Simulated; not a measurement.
# GeSe2: ab initio molecular dynamics

This session takes GeSe2 and sets out to follow short trajectories in a supercell.

Method: DFT PBE, scalar-relativistic, plane waves, PAW.

### 1 The starting structure

It takes space group I-42d (No. 122, tetragonal). The conventional cell has a = 5.937 Å, b = 5.937 Å, c = 9.571 Å, α = 90.00°, β = 90.00°, γ = 90.00°. Ge (site symmetry -4) is surrounded by 4 Se at 2.37 Å. Se (site symmetry 2) is surrounded by 2 Ge at 2.37 Å.

Structure file:

```cif
data_structure
_symmetry_space_group_name_H-M 'P 1'
_symmetry_Int_Tables_number 1
_cell_length_a 6.3659
_cell_length_b 8.3957
_cell_length_c 10.5362
_cell_angle_alpha 113.479
_cell_angle_beta 100.603
_cell_angle_gamma 90.000
_cell_volume 505.99
loop_
_atom_site_label
_atom_site_type_symbol
_atom_site_fract_x
_atom_site_fract_y
_atom_site_fract_z
_atom_site_occupancy
Ge1 Ge 0.16667 0.91667 0.33333 1
Ge2 Ge 0.50000 0.25000 0.00000 1
Ge3 Ge 0.83333 0.58333 0.66667 1
Ge4 Ge 0.33333 0.33333 0.66667 1
Ge5 Ge 0.66667 0.66667 0.33333 1
Ge6 Ge 0.00000 0.00000 0.00000 1
Se1 Se 0.00401 0.11697 0.24599 1
Se2 Se 0.33735 0.45030 0.91265 1
Se3 Se 0.67068 0.78364 0.57932 1
Se4 Se 0.50401 0.37901 0.24599 1
Se5 Se 0.83735 0.71235 0.91265 1
Se6 Se 0.17068 0.04568 0.57932 1
Se7 Se 0.49599 0.87099 0.25401 1
Se8 Se 0.82932 0.20432 0.92068 1
Se9 Se 0.16265 0.53765 0.58735 1
Se10 Se 0.66265 0.29970 0.58735 1
Se11 Se 0.99599 0.63303 0.25401 1
Se12 Se 0.32932 0.96636 0.92068 1
```

It goes back to an entry of the Materials Project, which need not be the stable form.

No relaxation comes first: the listed cell is the starting point.

### 2 Reference: the perfect supercell

Contents of input.yaml:

```yaml
crystal:
  lattice:
    - [2.9683150457, 2.9683150457, -4.7856540259]
    - [5.9366300914, -5.9366300914, 0.0]
    - [-8.9049451371, -2.9683150457, -4.7856540259]
  atoms:
    - { symbol: Ge, position: [0.1666666667, 0.9166666667, 0.3333333333] }
    - { symbol: Ge, position: [0.5, 0.25, 0.0] }
    - { symbol: Ge, position: [0.8333333333, 0.5833333333, 0.6666666667] }
    - { symbol: Ge, position: [0.3333333333, 0.3333333333, 0.6666666667] }
    - { symbol: Ge, position: [0.6666666667, 0.6666666667, 0.3333333333] }
    - { symbol: Ge, position: [0.0, 0.0, 0.0] }
    - { symbol: Se, position: [0.0040144067, 0.1169711867, 0.2459855933] }
    - { symbol: Se, position: [0.33734774, 0.45030452, 0.91265226] }
    - { symbol: Se, position: [0.6706810733, 0.7836378533, 0.5793189267] }
    - { symbol: Se, position: [0.5040144067, 0.3790144067, 0.2459855933] }
    - { symbol: Se, position: [0.83734774, 0.71234774, 0.91265226] }
    - { symbol: Se, position: [0.1706810733, 0.0456810733, 0.5793189267] }
    - { symbol: Se, position: [0.4959855933, 0.8709855933, 0.2540144067] }
    - { symbol: Se, position: [0.8293189267, 0.2043189267, 0.9206810733] }
    - { symbol: Se, position: [0.16265226, 0.53765226, 0.58734774] }
    - { symbol: Se, position: [0.66265226, 0.29969548, 0.58734774] }
    - { symbol: Se, position: [0.9959855933, 0.6330288133, 0.2540144067] }
    - { symbol: Se, position: [0.3293189267, 0.9663621467, 0.9206810733] }
  symmetry: { detect: false }
basis:
  ecutwfc: 420
kpoints:
  mp_grid: { grid: [2, 2, 2], shift: [0.5, 0.5, 0.5] }
hamiltonian:
  xc: pbe
scf:
  occupations: { method: gaussian, width: 0.1 }
output:
  forces: true
  stress: true
  eigenvalues: true
```

The run is started by

```
$ dft run input.yaml --threads 4 --pin off --max-ram 5120MiB --backend cpu --events-out ev --progress --plain --runs-dir out
```

The program printed, shortened:

```text
Warning: RAYON_NUM_THREADS=4 ignored (pool sized by the plan → 4); use --threads N
[...]
Pseudopotentials: kind: paw
Pseudopotential: Ge, paw, valence charge 14, recommended cutoff 420 eV (normal), Ge.paw
Pseudopotential: Se, paw, valence charge 16, recommended cutoff 420 eV (normal), Se.paw
Functional definition: PBE
[...]
Crystal: 18 atoms, lattice volume = 505.991 Å³
Basis set: ecut = 420 eV, 9863 PW (Γ), exchange–correlation on 90×120×144 points (8 copies of the dense FFT grid, shifted against one another)
Bands: 166, of which v1, the nominal top of the filled ones, is band 138 counted from 1 (137 counted from 0)
Symmetry: 1 space group operations
k-points: 4 of 8 (time reversal used)
[...]
SCF iter   1: F=—  HF=-91403.429043 eV  |F-HF|=—  |Δ(HF+E_count)|=         —  Δρ=1.18e-3  dr2=6.67e-3  ethr=1.77e-3  ⟨swp⟩=5.5  Hψ=2356  notcnv=0  defer=9
[...]
SCF iter   7: F=-91403.427345 eV  HF=-91403.427345 eV  |F-HF|=4.79e-8  |Δ(HF+E_count)|=   2.66e-7  Δρ=2.87e-6  dr2=6.27e-8  ethr=3.62e-11  ⟨swp⟩=8.2  Hψ=2894  notcnv=0
[...]
SCF converged after 7 iterations
Free energy (F): -91403.427345 eV
[...]
E sigma→0 (E₀):  -91403.427345 eV
Fermi energy:    6.435335 eV
[...]
--- Forces (eV/Å), atoms counted from 1 ---
  atom   1  Ge     0.00583197    -0.00085868     0.00519565
  atom   2  Ge     0.00583111    -0.00085885     0.00519488
  atom   3  Ge     0.00583125    -0.00086017     0.00519524
  atom   4  Ge     0.00233897     0.00519799     0.00517984
  atom   5  Ge     0.00234064     0.00519900     0.00518049
  atom   6  Ge     0.00234101     0.00519859     0.00517989
  atom   7  Se    -0.01327510    -0.30310793    -0.00262232
  atom   8  Se    -0.01327451    -0.30310792    -0.00262227
[...]
--- Stress (GPa, compression-positive) ---
        2.194270       0.090090       0.017197
        0.090090       2.191395       0.031526
        0.017197       0.031526       1.726106
  P = ⅓ Tr σ = 2.0373 GPa (20.373 kbar)
--- Band table (eV) ---
[...]
```

It took 4.4 s on 4 threads of an x86-64 CPU, shared host; peak memory 1.8 GiB.

### 3 Dynamics at 1800 K

26 steps of 3 fs with a Nosé–Hoover thermostat, velocities drawn for 1800 K, at 1.06 times the reference volume.

input.yaml, as its differences from that of step 2:

```diff
@@ -2,5 +2,5 @@
   lattice:
-    - [2.9683150457, 2.9683150457, -4.7856540259]
-    - [5.9366300914, -5.9366300914, 0.0]
-    - [-8.9049451371, -2.9683150457, -4.7856540259]
+    - [3.0265320816, 3.0265320816, -4.8795142085]
+    - [6.0530641632, -6.0530641632, 0.0]
+    - [-9.0795962448, -3.0265320816, -4.8795142085]
   atoms:
@@ -24,3 +24,2 @@
     - { symbol: Se, position: [0.3293189267, 0.9663621467, 0.9206810733] }
-  symmetry: { detect: false }
 basis:
@@ -32,3 +31,5 @@
 scf:
-  occupations: { method: gaussian, width: 0.1 }
+  occupations: { method: fermi_dirac, width: 0.1551 }
+  lower_state_search: "off"
+  convergence: { dr2_threshold: 1.0e-07 }
 output:
@@ -36,2 +37,8 @@
   stress: true
-  eigenvalues: true
+md:
+  timestep: 3.0
+  n_steps: 26
+  ensemble: nvt_nose_hoover
+  temperature: 1800.0
+  initial_velocities: maxwell_boltzmann
+  seed: 71521
```

The run is started by

```
$ dft run input.yaml --threads 4 --pin off --max-ram 5120MiB --backend cpu --events-out ev --progress --plain --runs-dir out
```

The program printed, shortened:

```text
Warning: md: disabling space-group detection — thermal motion breaks the input geometry's symmetry, so no spatial operation reduces the k-mesh or symmetrises the density; time reversal is kept, so that k and −k are solved as one point where they differ and the mesh holds both, and exact [...]
Warning: output.stress: scf.convergence.dr2_threshold = 1e-7 eV (the SCF's general default) is looser than the 1.8e-9 eV advised for a printed stress (1e-10 eV for each atom of the cell: 18). What an SCF threshold leaves in a stress goes as its square root, and in the free energy as the [...]
Warning: RAYON_NUM_THREADS=4 ignored (pool sized by the plan → 4); use --threads N
band count auto-derived: 170 (N_el = 276.0; filled up to band 138; 166 by the electrons, moments and atoms)
[...]
[... 4 set-up lines as earlier in the session ...]
[...]
Crystal: 18 atoms, lattice volume = 536.350 Å³
[...]
md step    26: t =    78.00 fs  T =   944.8 K  F+E_penalty+E_count = -91401.22758782 eV  E_kin = 2.076087 eV  conserved = -91399.55873869 eV  P_inst = -1.2686 GPa  (7 SCF iters)
SCF converged after 7 iterations
Free energy (F): -91401.227588 eV
[...]
E sigma→0 (E₀):  -91401.114361 eV
Entropy (-TS):   -0.226454 eV (-12.581 meV/atom)
Fermi energy:    5.439530 eV
[...]
--- Forces (eV/Å), atoms counted from 1 ---
  atom   1  Ge     0.63111582     0.18878029     0.77019113
  atom   2  Ge    -0.61772775     1.72753731    -0.65507562
  atom   3  Ge     0.38680778     0.70465560     0.34770815
  atom   4  Ge     1.13116130     0.05111139     0.60172342
  atom   5  Ge     0.18927730    -0.69976269    -0.48164566
  atom   6  Ge     0.54938611    -0.01824518    -0.10593038
  atom   7  Se     0.00018543    -0.88054351     0.38039789
  atom   8  Se    -0.16868584    -0.46192805     0.20049502
[...]
--- Stress (GPa, compression-positive) ---
       -2.914258      -0.553367      -1.294914
       -0.553367      -0.975720       0.804865
       -1.294915       0.804865      -1.229172
  P = ⅓ Tr σ = -1.7064 GPa (-17.064 kbar)
--- MD trajectory: 26 steps, t = 0.0 → 78.0 fs ---
  final state: T = 944.8 K   F+E_penalty+E_count = -91401.22758782 eV   E_kin = 2.076087 eV
  conserved energy: peak-to-peak 7.294e-3 eV (4.052e-4 eV/atom) over 78.0 fs
```

Wall time 96 s (4 threads of an x86-64 CPU, shared host); peak memory 2.2 GiB.

### 4 Along the run

Step by step (energy changes from step 0; pressure with its kinetic part):

| time (fs) | T (K) | potential (meV/atom) | conserved (meV/atom) | pressure (GPa) |
| --- | --- | --- | --- | --- |
| 0.0 | 1800 | 0.0 | 0.00 | -0.1 |
| 3.0 | 1781 | 2.3 | 0.02 | -0.2 |
| 6.0 | 1733 | 8.3 | 0.05 | -0.2 |
| 9.0 | 1660 | 17.3 | 0.09 | -0.2 |
| 12.0 | 1566 | 28.7 | 0.15 | -0.2 |
| 15.0 | 1460 | 41.8 | 0.20 | -0.2 |
| 18.0 | 1348 | 55.7 | 0.26 | -0.1 |
| 21.0 | 1237 | 69.5 | 0.31 | -0.1 |
| 24.0 | 1134 | 82.4 | 0.36 | -0.1 |
| 27.0 | 1046 | 93.6 | 0.39 | 0.0 |
| 30.0 | 975 | 102.7 | 0.41 | -0.1 |
| 33.0 | 923 | 109.5 | 0.40 | -0.1 |
| 36.0 | 891 | 113.9 | 0.39 | -0.2 |
| 39.0 | 876 | 116.4 | 0.36 | -0.3 |
| 42.0 | 875 | 117.2 | 0.33 | -0.4 |
| 45.0 | 885 | 116.8 | 0.30 | -0.5 |
| 48.0 | 901 | 115.8 | 0.27 | -0.7 |
| 51.0 | 920 | 114.6 | 0.25 | -0.8 |
| 54.0 | 938 | 113.6 | 0.24 | -0.9 |
| 57.0 | 955 | 113.0 | 0.23 | -1.1 |
| 60.0 | 968 | 112.9 | 0.23 | -1.2 |
| 63.0 | 976 | 113.5 | 0.23 | -1.2 |
| 66.0 | 980 | 114.9 | 0.23 | -1.3 |
| 69.0 | 979 | 116.9 | 0.24 | -1.3 |
| 72.0 | 972 | 119.7 | 0.24 | -1.3 |
| 75.0 | 961 | 123.2 | 0.24 | -1.3 |
| 78.0 | 945 | 127.3 | 0.25 | -1.3 |

Positions and forces at chosen times:

```xyz
18
Lattice="3.027 3.027 -4.880 6.053 -6.053 0.000 -9.080 -3.027 -4.880" Properties=species:S:1:pos:R:3:forces:R:3 pbc="T T T" time_fs=51.0 T_K=920
Ge    2.945   -5.981   -2.717    0.000   -0.090    0.050
Ge    2.976   -0.072   -2.302    1.158    0.491   -0.385
Ge    0.044   -3.197   -7.284   -0.261    0.256    0.122
Ge   -2.991   -3.272   -4.815   -0.549    0.282   -0.120
Ge    3.365   -2.944   -4.770   -1.861   -0.008   -0.440
Ge    0.013   -0.083   -0.095   -1.166    0.992    0.717
Se   -1.585   -1.216   -1.420   -0.082   -1.459    0.121
Se   -4.483   -4.646   -6.158   -0.392    0.363    0.147
Se    1.408   -4.584   -5.794    0.651    1.013   -0.185
Se    1.610   -1.407   -3.647    0.900   -0.755   -0.612
Se   -1.573   -4.353   -8.752    1.431   -0.389    0.077
Se   -4.603   -1.763   -3.764    0.792    0.614    0.295
Se    4.713   -4.442   -3.576   -0.538   -0.449   -0.024
Se   -4.592   -1.076   -8.324   -0.491   -1.129    0.246
Se   -1.506   -4.415   -3.407   -0.411   -0.952    0.341
Se   -1.661   -1.811   -6.082    0.499    0.261   -0.306
Se    4.695   -1.499   -6.127   -0.230    0.079   -0.163
Se   -1.776   -7.751   -6.359    0.550    0.878    0.119
18
Lattice="3.027 3.027 -4.880 6.053 -6.053 0.000 -9.080 -3.027 -4.880" Properties=species:S:1:pos:R:3:forces:R:3 pbc="T T T" time_fs=78.0 T_K=945
Ge    2.887   -5.963   -2.873    0.631    0.189    0.770
Ge    3.139   -0.089   -2.300   -0.618    1.728   -0.655
Ge    0.026   -3.270   -7.249    0.387    0.705    0.348
Ge   -3.081   -3.351   -4.822    1.131    0.051    0.602
Ge    3.282   -2.887   -4.781    0.189   -0.700   -0.482
Ge   -0.169    0.008   -0.069    0.549   -0.018   -0.106
Se   -1.631   -1.251   -1.518    0.000   -0.881    0.380
Se   -4.499   -4.687   -6.176   -0.169   -0.462    0.200
Se    1.432   -4.519   -5.639    0.473    0.631   -0.375
Se    1.734   -1.438   -3.714    0.280    0.212    0.184
Se   -1.466   -4.293   -8.867   -0.032    0.057    0.530
Se   -4.570   -1.828   -3.784   -0.055    0.653    0.295
Se    4.810   -4.458   -3.514   -1.400    0.115   -0.677
Se   -4.625   -0.988   -8.149   -0.899   -0.706   -0.571
Se   -1.479   -4.477   -3.205   -1.231   -0.472   -0.553
Se   -1.686   -1.911   -6.106    0.243    0.134   -0.130
Se    4.758   -1.438   -6.163   -0.512   -0.576   -0.132
Se   -1.886   -7.674   -6.474    1.032   -0.660    0.371
```

Pair distribution functions g(r) over the second half, up to half the cell's height:

| r (Å) | Ge-Se | Se-Se |
| --- | --- | --- |
| 2.15 | 0.0 | 0.0 |
| 2.25 | 0.7 | 0.0 |
| 2.35 | 7.7 | 0.0 |
| 2.45 | 8.7 | 0.0 |
| 2.55 | 4.3 | 0.0 |
| 2.65 | 1.0 | 0.0 |
| 2.75 | 1.2 | 0.0 |
| 2.85 | 0.0 | 0.0 |
| 2.95 | 0.0 | 0.0 |
| 3.05 | 0.0 | 0.1 |

### 5 Outcome

| quantity | value |
| --- | --- |
| mean temperature, second half (1800 K run) | 938 K, spread 38 K |
| mean pressure, second half (1800 K run) | -1.0 GPa |
| mean potential energy above the perfect cell (1800 K run) | 112 meV/atom |
| mean square move, first to last frame (1800 K run) | Ge 0.09, Se 0.17 Å² |
| largest change of the conserved energy (1800 K run) | 0.41 meV/atom |

**Reading.** Over the second half of the 1800 K run the temperature averages 938 K, with a standard deviation of 38 K. The conserved energy moves by 0.41 meV/atom, 0.2 % of the kinetic energy at the starting temperature, which is small. Among the stored frames no atom gets farther than 0.7 Å from its first place (drift of the whole removed), against a shortest distance of 2.42 Å, so within this short run the atoms stay near their sites. The trajectories are far too short for converged averages.
